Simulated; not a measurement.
ZrO2: a vibration from a frozen displacement

Level of theory: DFT PBE, scalar-relativistic, plane waves, PAW. The runs took a 420 eV cutoff, a Γ-centred 6×6×6 mesh and Gaussian smearing (0.05 eV). No spin polarisation. Energies are free energies at this smearing, counted from the undisturbed cell; pressure is positive in compression.

The starting cell (relaxed at this level; this fluorite-type form isn't the usual structure):

```
Zr O
1.0
     5.11580    0.00000    0.00000
     0.00000   -5.11580    0.00000
     0.00000    0.00000   -5.11580
Zr O
4 8
Direct
  0.00000 0.00000 0.00000
  0.50000 0.50000 0.00000
  0.50000 0.00000 0.50000
  0.00000 0.50000 0.50000
  0.25000 0.25000 0.25000
  0.75000 0.75000 0.25000
  0.75000 0.25000 0.75000
  0.25000 0.75000 0.75000
  0.75000 0.75000 0.75000
  0.25000 0.25000 0.75000
  0.25000 0.75000 0.25000
  0.75000 0.25000 0.25000
```

Atom 1 (Zr) is moved by x along the Cartesian unit vector (-0.707, 0.707, 0.000); the cell and all other atoms stay fixed. The cell's volume is 133.89 Å³; the moved atoms weigh 91.224 u together and the others 401.664 u. Some rows repeat others by symmetry and weren't run.

```csv
x (Å),ΔE (meV/cell),total force on the moved atoms along the move (eV/Å),pressure (GPa)
-0.2000,281.09,2.9963,1.2402
-0.1800,224.82,2.6341,1.0015
-0.1600,175.59,2.2912,0.7898
-0.1400,133.05,1.9656,0.6044
-0.1200,96.87,1.6555,0.4449
-0.1000,66.74,1.3588,0.3107
-0.0800,42.44,1.0732,0.2015
-0.0600,23.75,0.7969,0.1169
-0.0400,10.52,0.5275,0.0567
0.0000,0.00,0.0000,0.0085
0.0400,10.52,-0.5275,0.0567
0.0600,23.75,-0.7969,0.1169
0.0800,42.44,-1.0732,0.2015
0.1000,66.74,-1.3588,0.3107
0.1200,96.87,-1.6555,0.4449
0.1400,133.05,-1.9656,0.6044
0.1600,175.59,-2.2912,0.7898
0.1800,224.82,-2.6341,1.0015
0.2000,281.09,-2.9963,1.2402
```

Q: What frequency belongs to this motion?

A: The force constant is k = −dF/dx = 13.188 eV/Å², from the parabola through x = -0.0400, 0 and 0.0400. In every cell the moved atoms swing against the rest, so the mass is μ = m₁m₂/(m₁ + m₂) = 74.340 u, and ν̃ = 521.5 cm⁻¹ × √(|k|/μ) = 220 cm⁻¹. The pattern needn't be a normal mode: ν̃² is then a weighted mean of the squared nonzero frequencies at the zone centre of this cell, taken without macroscopic field, so it lies between the lowest and the highest of them.

Q: How far does the harmonic law reach?

A: At x = -0.200 Å, kx²/2 = 263.75 meV against the computed 281.09 meV (+6.6 %): the well is still close to harmonic there.

Q: The pressure changes with x². What does that say about the frequency under compression?

A: With E = k(V)x²/2, k ∝ V^(−2γ) and x scaling with the cell as V^(1/3), P − P0 = −∂E/∂V = (2γ − 2/3) ΔE/V. At x = 0.0600 Å, V(P − P0) = 133.89 × 0.10839 / 160.2 eV = 90.58 meV and ΔE = 23.75 meV, so γ = 1/3 + V(P − P0)/(2ΔE) = 2.24. This is the Grüneisen parameter of the motion under uniform scaling of the cell: shrinking the cell evenly by 1 % in volume raises the frequency by about 2.24 %.

The zirconium ion sits in a firmly restoring, slightly hardening well: the energy rises on both sides, and at 0.2000 Å it exceeds the harmonic value by 6.6 %. The site's inversion symmetry removes the odd terms, so the leading anharmonicity is quartic. Along this direction the cation approaches two of its eight oxygen neighbours and recedes from two others. The steep short-range repulsion from the nearer pair probably outweighs the softening on the far side. The same repulsion would explain the positive Grüneisen parameter, since compression shortens the Zr–O contacts and stiffens them.

The positive curvature does not show that the cubic lattice is dynamically stable. Its well-known instability towards the tetragonal form is a zone-boundary mode in which columns of oxygen shift in opposite senses while zirconium stays at rest. That mode fits into this cell, but displacing a single cation has no component along it, so the 220 cm⁻¹ carries no trace of the soft mode.

Run times: 10 of the runs behind this (PBE single point; inputs of 12 atoms) needed 6.5 to 37 s of wall time each (median 24 s), on 1 to 2 threads of AMD EPYC 7R43 (Zen 3) or Arm Neoverse V2. Launch command of the longest: `dft run input.yaml --threads 1 --pin off --max-ram 2560MiB --backend cpu --events-out ev --progress --plain --runs-dir out`. The hosts were shared with other jobs. The program was a development build.
